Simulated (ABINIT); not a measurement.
Runs of ABINIT 10.8.3 (patched build) on InTe. Symmetry: Fm-3m, No. 225, cubic system. Conventional cell: a = 6.160 Å, b = 6.160 Å, c = 6.160 Å, α = 90.00°, β = 90.00°, γ = 90.00°. Around Te (site symmetry m-3m) lie 6 In at 3.08 Å. Around In (site symmetry m-3m) lie 6 Te at 3.08 Å. 

| task | level | potentials or basis | spin | k mesh | cutoff (eV) | fine-grid cutoff | mesh quality | gap on the mesh (eV) | V0 of scaled cells (Å³/atom) | B0 (GPa) |
| --- | --- | --- | --- | --- | --- | --- | --- | --- | --- | --- |
| equation of state | BP86+D3 | JTH PAW PBE v2.0 | off | 8 × 8 × 8 | 463 | 925.187 eV | not flagged | - | 30.19 | 47 |
| band structure | PBEsol | JTH PAW PBE v2.0 | off | 8 × 8 × 8 | 463 | 925.187 eV | not flagged | none | - | - |
| band structure | r2SCAN | JTH PAW PBE v2.0 sp | off | 8 × 8 × 8 | 490 | 979.61 eV | not flagged | none | - | - |
| equation of state | AM05 | JTH PAW PBE v2.0 | off | 8 × 8 × 8 | 463 | 925.187 eV | not flagged | - | 29.50 | 47 |
| band structure | SCAN | JTH PAW PBE v2.0 | off | 8 × 8 × 8 | 544 | 1088.46 eV | not flagged | none | - | - |
| equation of state | WC | JTH PAW PBE v2.0 | off | 8 × 8 × 8 | 463 | 925.187 eV | not flagged | - | 29.38 | 50 |
| band structure | BLYP | JTH PAW PBE v2.0 | SOC, no magnetisation | 8 × 8 × 8 | 463 | 925.187 eV | not flagged | none | - | - |
| equation of state | PBEsol | JTH PAW PBE v2.0 sp | off | 8 × 8 × 8 | 408 | 816.342 eV | not flagged | - | (a) | 50 |
| single point | r2SCAN | JTH PAW PBE v2.0 | off | 3 × 3 × 3 | 544 | 1088.46 eV | coarse | none | - | - |
| band structure | r2SCAN | JTH PAW LDA v2.0 | off | 8 × 8 × 8 | 544 | 1088.46 eV | not flagged | none | - | - |

Alike in all rows: cell as given; smearing fermi-dirac 0.05 eV.

Problem. Estimate the missing entries.

Solution. (a) 29.49.

Caveats: some runs use coarse meshes; the PAW data sets were made with another functional, which shifts forces and pressure a little; pressures at fixed basis lie under the slope of the energies (some runs); spin-orbit coupling is left out, which moves the levels of the heavy elements (some runs); this set keeps more shells in the core, which shifts pressures and gaps (some runs).

A k mesh can miss the band edges, and rows without SOC leave out spin-orbit coupling on In, Te.

A gap of «none» marks a metal or a gap under the smearing width.

The runs don't all hold the same shells in valence.

Runs at the PBE level aren't shown here.

Time and hardware: 10 timed runs behind this (inputs of 2 atoms) took 18 s to 7 min of wall time each (median 1.7 min), on one thread of Arm Neoverse V2. Of these: r2SCAN single point, 18 s; PBEsol band structure, 77 s; WC equation of state, 83 s; AM05 equation of state, 1.9 min; r2SCAN band structure (2 runs), 2.5 to 4.2 min each; BLYP band structure with spin-orbit coupling, 7 min. Launch command: `abinit run.abi > log 2>&1`. Each time covers all that its run computed. The hosts were shared with other jobs, which can slow a run.
